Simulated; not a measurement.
The calculation used an electronic-structure code, DFT PBE, scalar-relativistic, plane waves, PAW. Settings: cutoff 420 eV, Γ-centred meshes spaced at most about 0.3 Å⁻¹, and about 0.25 Å⁻¹ or finer for metals (2π included), Gaussian smearing. No spin polarisation.

These are static total energies at zero pressure.

Task: Order these relaxed structures of SiC by energy, lowest first, with the energy over the lowest of them.
1.

```
CELL_PARAMETERS angstrom
5.87429 0.00000 0.00000
0.00000 3.14104 0.00000
0.00000 0.00000 5.19725
ATOMIC_POSITIONS crystal
Si 0.84089 0.75000 0.40484
Si 0.65911 0.25000 0.90484
Si 0.34089 0.75000 0.09516
Si 0.15911 0.25000 0.59516
C 0.82649 0.25000 0.60561
C 0.67351 0.75000 0.10561
C 0.32649 0.25000 0.89439
C 0.17351 0.75000 0.39439
```

2.

```
CELL_PARAMETERS angstrom
6.77046 0.00000 0.00000
0.00000 2.51888 2.47528
0.00000 -2.51888 2.47528
ATOMIC_POSITIONS crystal
Si 0.36799 0.24914 0.88496
Si 0.86799 0.38496 0.74914
Si 0.13201 0.74914 0.38496
Si 0.63201 0.88496 0.24914
C 0.37102 0.73132 0.13458
C 0.87102 0.63458 0.23132
C 0.12898 0.23132 0.63458
C 0.62898 0.13458 0.73132
```

3.

```
CELL_PARAMETERS angstrom
0.00000 2.18986 2.18986
2.18986 0.00000 2.18986
2.18986 2.18986 0.00000
ATOMIC_POSITIONS crystal
Si 0.00000 0.00000 0.00000
C 0.25000 0.25000 0.25000
```

Result: 3 (0 meV/atom), 1 (187 meV/atom), 2 (602 meV/atom). Forms: cell 3 zinc blende type, F-43m; cell 1 Pnma; cell 2 Aea2. Counting C atoms around Si (those within 1.25 times the shortest such distance or 1.15 times the sum of covalent radii): cell 3 has Si 4; cell 1 has Si 4; cell 2 has Si 4. Origin: cell 1 and cell 2, invented; cell 3, reached from a cell as deposited in COD, among other starts. Shaken at random and relaxed again, cell 3 came back.

Cells without such a test can be saddle points. Some types were kept out of the candidates beforehand, so the set may lack a known form.
